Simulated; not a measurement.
The system is HgTe.

```
Hg Te
1.0
     0.00000    3.18000    3.18000
     3.18000    0.00000    3.18000
     3.18000    3.18000    0.00000
Hg Te
1 1
Direct
  0.00000 0.00000 0.00000
  0.50000 0.50000 0.50000
```

Measurements of this composition are mostly on another form, of space group No. 216.

* Program: an electronic-structure code
* Task: relaxation of cell and atoms
* Functional: RPBE
* Dispersion: D3(BJ)
* Potentials or basis: built-in PAW
* Cutoff: 420 eV (not typed: the program's choice for these potentials)
* k mesh: 7 × 7 × 7
* Occupations: fermi-dirac, width 0.05 eV
* Spin: no spin polarisation

At the start: volume 32.16 Å³/atom.

Task: How do energy, volume and symmetry change on relaxing?

Result: It ends after 6 steps and the volume is 22.61 Å³/atom (-29.7 %); space group Fm-3m (No. 225, to 0.05 Å).

Step by step:
| step | energy change (eV) | largest force (eV/Å) | volume (Å³) |
| --- | --- | --- | --- |
| 1 | 0.0000 | 0.0000 | 64.31 |
| 2 | -0.7841 | 0.0000 | 55.36 |
| 3 | -1.2483 | 0.0000 | 47.28 |
| 4 | -1.2680 | 0.0000 | 44.13 |
| 5 | -1.2769 | 0.0000 | 45.22 |
| 6 | -1.2737 | 0.0000 | 45.22 |

Final structure:
```yaml
crystal:
  lattice:
    - [0.00000, 2.82774, 2.82774]
    - [2.82774, 0.00000, 2.82774]
    - [2.82774, 2.82774, 0.00000]
  atoms:
    - { symbol: Hg, position: [0.00000, 0.00000, 0.00000] }
    - { symbol: Te, position: [0.50000, 0.50000, 0.50000] }
```

Caveat: the volume moved by over 15 %; the plane-wave basis is chosen anew once the cell has moved, so the energies of steps on either side of that aren't comparable; the volume moved by -30 % from the deposited cell, more than functionals usually miss; pairwise dispersion overbinds metals, which lowers pressure and volume; the PAW data sets come from PBE, with cores solved anew for the run's functional, which leaves a small shift of forces and pressure.

Time and hardware: the RPBE+D3(BJ) cell relaxation behind this (2 atoms in its input) took 5 s of wall time on 2 threads of Arm Neoverse V2, with a peak memory of 0.34 GiB. Command: `dft run input.yaml --threads 2 --pin off --max-ram 5632MiB --backend cpu --events-out ev --progress --plain --runs-dir out`. The host was shared, so the time is rough. The program was a development build.
